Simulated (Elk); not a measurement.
**RbAu under changes of volume**

One of the cells (34.410 Å³/atom); the others are scaled copies at fixed shape and fractional positions:

```xyz
2
Lattice="4.0980 0.0000 0.0000 0.0000 4.0980 0.0000 0.0000 0.0000 4.0980" Properties=species:S:1:pos:R:3 pbc="T T T"
Au    0.0000    0.0000    0.0000
Rb    2.0490    2.0490    2.0490
```

```yaml
Program: Elk 11.2.3 (patched build)
Functional: LDA
Potentials_or_basis: APW+lo converged
rgkmax: 10
k_mesh: 7 × 7 × 7
Occupations: fermi-dirac, width 0.05 eV
Spin: no spin polarisation
```

| volume (Å³/atom) | energy over the lowest point (meV/atom) | gap on the mesh (eV) |
| --- | --- | --- |
| 32.345 | 0.00 | 1.01 |
| 33.034 | 7.38 | 1.01 |
| 33.722 | 15.89 | 1.03 |
| 34.410 | 25.35 | 1.04 |
| 35.098 | 35.65 | 1.05 |
| 35.786 | 46.66 | 1.06 |
| 36.475 | ? | ? |

**Question.** What does the run at 36.475 Å³/atom give?

**Answer.** Energy over the lowest point 58.29 meV/atom; gap on the mesh 1.08 eV.

Worked out: A Birch-Murnaghan fit of order 3 (a polynomial in V^(-2/3)) to the other rows has no minimum within the range. It gives 58.29 meV/atom at 36.475 Å³/atom, against the run's 58.29. A straight line through the other rows of the gap, of slope 0.537 eV per unit of ln V, extrapolates to 1.07 eV, against the run's 1.08.

Energies are extrapolated to zero smearing.

Caveats: spin-orbit coupling is left out, which moves the levels of the heavy elements; an odd mesh through Γ misses points on the zone boundary, where band edges often lie.

Timing: 7 timed runs behind this (LDA equation of state; inputs of 2 atoms) needed 30 to 33 s of wall time each (median 31 s), on 2 threads of Arm Neoverse V2. Launch command: `OMP_NUM_THREADS=2 elk`. The hosts were shared, so the times are rough.
